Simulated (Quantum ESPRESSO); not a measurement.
## Moving the share of exact exchange in CaO

Symmetry: Fm-3m, No. 225, cubic system. The conventional cell has a = 4.807 Å, b = 4.807 Å, c = 4.807 Å, α = 90.00°, β = 90.00°, γ = 90.00°. Around Ca (site symmetry m-3m) lie 6 O at 2.40 Å. Around O (site symmetry m-3m) lie 6 Ca at 2.40 Å.

The cell is a database's computed one, not the measured one.

Kept alike: task single point; functional PBE0; k mesh 4 × 4 × 4; occupations fixed; no spin polarisation. Program: Quantum ESPRESSO, SG15 PBE 1.2, cutoff 1197 eV. The mesh is that of the run's cell of 2 atoms. No spin-orbit coupling.

```csv
"share of exact exchange, α",band gap (eV)
0.05,4.106
0.1,?
0.15,5.058
0.25,6.031
0.35,7.017
0.5,8.525
```

The k mesh is coarse, so the values aren't converged. A gap read on the mesh alone can miss an edge between its points. All rows use potentials made for PBE. The mesh is thin for exact exchange.

**Question.** Fit the rows shown and predict the run at 0.1.

**Answer.** A least-squares line through the rows shown is band gap = 9.8244 α + 3.593 (largest miss 0.0218); at α = 0.1 it gives 4.575 eV. The run gave: band gap 4.580 eV.

Time and hardware: 6 timed runs behind this (PBE0 single point; inputs of 2 atoms) needed 3.4 to 5 min of wall time each (median 4.2 min), on 2 MPI ranks of Arm Neoverse N1. The hosts were shared, so the times are rough. The version of Quantum ESPRESSO was 7.5.
